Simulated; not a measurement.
# MgSb₂O₆ — ¹⁷O NMR of the central transition

Cell: a Materials Project structure (computed, not necessarily an observed phase).

Space group P4_2/mnm (No. 136); a = 4.6624, c = 9.2637 Å.

| site | Wyckoff | site symmetry | x | y | z |
| --- | --- | --- | --- | --- | --- |
| Mg | 2a | m.mm | 0.0000 | 0.0000 | 0.0000 |
| Sb | 4e | 2.mm | 0.5000 | 0.5000 | 0.8323 |
| O7 | 8j | ..m | 0.6984 | 0.6984 | 0.6719 |
| O13 | 4f | m.2m | 0.3099 | 0.3099 | 0.0000 |

One atom of each set is listed.

All values are calculated (DFT, PBE, plane waves and PAW, scalar-relativistic, 420 eV cutoff, Γ-centred 5×5×3 k-points, Fermi–Dirac smearing 0.02 eV), not measured.

¹⁷O has I = 5/2 and Q = -25.58 mb (Pyykkö 2018); at 18.8 T its Larmor frequency is ν₀ = 108.6 MHz. Only the quadrupole interaction is simulated: positions count from each site's isotropic chemical shift, and J coupling is left out, as are shift anisotropy and dipolar coupling, which fast spinning averages.

Simulated pattern of one O site (fast magic-angle spinning, Gaussian broadening 0.4 kHz):

| offset (kHz) | height |
| --- | --- |
| -8.319 | 0 |
| -7.939 | 4 |
| -7.560 | 10 |
| -7.181 | 18 |
| -6.802 | 22 |
| -6.422 | 23 |
| -6.043 | 25 |
| -5.664 | 27 |
| -5.284 | 30 |
| -4.905 | 34 |
| -4.526 | 54 |
| -4.146 | 100 |
| -3.767 | 99 |
| -3.388 | 96 |
| -3.009 | 74 |
| -2.629 | 59 |
| -2.250 | 50 |
| -1.871 | 45 |
| -1.491 | 41 |
| -1.112 | 37 |
| -0.733 | 35 |
| -0.354 | 31 |
| 0.026 | 12 |
| 0.405 | 0 |

(1) Which |C_Q| and η does the pattern imply?

## Answers

(1) The pattern spans 7.90 kHz before broadening and its centre of gravity is at -3.49 kHz, which fixes P_Q; the places of the horns and steps fix η. That gives P_Q = 7.95 MHz, |C_Q| = 7.19 MHz and η = 0.82, the values that the calculation gives site O7 (2 Sb at 1.98–1.99 Å, 1 Mg at 2.06 Å). The other sites have |C_Q| = 6.45 MHz. The sign of C_Q can't be read from the pattern.

At this cell the PBE pressure is 9 GPa, so with PBE the cell would grow if it were relaxed. The entry's cell may itself be off. The largest force is 0.4 eV/Å, so the atoms aren't at the calculated equilibrium and relaxing them would move these values. Without spin–orbit coupling (the program notes it for Sb) the gradients can shift by some per cent, and by up to a factor of two, as the program warns.

Hardware: 1 thread of Arm Neoverse N1 (aarch64; 8 cores open to the job, memory cap 2.5 GiB, no GPU), a shared host with a load of 0.4 a core. Wall time 38 s, CPU time 38 s, peak memory 0.58 GiB.
